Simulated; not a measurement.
I need a convergence test of the plane-wave cutoff of CuCl, space group R3m. Use the Python package of the program (0.2.0). Settings (first run): PBEsol, PAW, cutoff 250 eV, 6×6×6 k-points, fixed occupations. The script varies cutoff (eV): 250, 325, 400, 475, 550, 625.

```cif
data_structure
_symmetry_space_group_name_H-M 'P 1'
_symmetry_Int_Tables_number 1
_cell_length_a 3.7837
_cell_length_b 3.7837
_cell_length_c 3.7837
_cell_angle_alpha 60.886
_cell_angle_beta 60.886
_cell_angle_gamma 60.886
_cell_volume 39.07
loop_
_atom_site_label
_atom_site_type_symbol
_atom_site_fract_x
_atom_site_fract_y
_atom_site_fract_z
_atom_site_occupancy
Cu1 Cu 0.98729 0.98729 0.98729 1
Cl1 Cl 0.24571 0.24571 0.24571 1
```

`ecut_cucl.py`:
```python
"""Cutoff test for CuCl."""

import warnings

import dft as az

warnings.simplefilter("ignore", az.DeckWarning)

lattice = az.Lattice.of(
    [1.917159, 1.106872, 3.06856],
    [-1.917159, 1.106872, 3.06856],
    [0.0, -2.213745, 3.06856],
)
sites = [
    ("Cu", [0.987294, 0.987294, 0.987294]),
    ("Cl", [0.245706, 0.245706, 0.245706]),
]
system = az.Crystal(lattice=lattice)
for symbol, position in sites:
    system = system.atom(symbol, position)

calculation = (
    system.calculation()
    .functional("pbesol")
    .kpoints(6)
    .occupations("fixed")
    .band_table()
)

rows = []
for value in [250, 325, 400, 475, 550, 625]:
    summary = calculation.basis(value).run(threads=1, backend="cpu").report
    rows.append((value, summary["free_energy_ev"] / len(summary["lattice"]["sites"]), summary["n_iterations"], summary["gap_by_band_count_ev"], summary["n_pw"]))

print(" cutoff (eV)   F/atom (eV)    iterations  gap by band count (eV)   plane waves")
for row in rows:
    print(f"{str(row[0]):>12s}  {row[1]:12.5f}  {row[2]:12d}  {row[3]:22.3f}  {row[4]:12d}")

# the last row is the reference
for row in rows[:-1]:
    shift = 1000 * (row[1] - rows[-1][1])
    print(f"{row[0]}: {shift:+.2f} meV/atom" + ("  (within 1 meV)" if abs(shift) < 1 else ""))
```

Output of `python ecut_cucl.py`:
```text
 cutoff (eV)   F/atom (eV)    iterations  gap by band count (eV)   plane waves
         250   -3823.99039             8                   0.796           337
         325   -3825.11684             7                   0.455           531
         400   -3825.14568             7                   0.430           719
         475   -3825.14735             6                   0.431           929
         550   -3825.14801             6                   0.432          1175
         625   -3825.14810             6                   0.432          1399
250: +1157.70 meV/atom
325: +31.26 meV/atom
400: +2.42 meV/atom
475: +0.74 meV/atom  (within 1 meV)
550: +0.09 meV/atom  (within 1 meV)
```

From 475 eV on it stays within 1 meV an atom of the value at 625 eV; the first row (250 eV) is off by 1157.7 meV and the last but one by 0.09 meV. The energy falls steadily, as expected when plane waves are added.

Notes:
- The run is spin-unpolarised.
- Semilocal gaps usually lie well under measured ones.
- Without a Hubbard U or exact exchange, semilocal functionals often make such 3d compounds metallic or too weakly gapped.
- This cell is a computed structure, which may not be the phase found in nature.
- Gaps and levels are Kohn-Sham values on a finite set of k-points.
- Shifts are counted from the last row, which is itself no proven limit.
- The script silences the warnings on its input, which a real study should read.
- Timing: 14 s on 1 thread of Intel(R) Xeon(R) Processor @ 2.30GHz, on a shared host, peak memory 0.52 GiB.
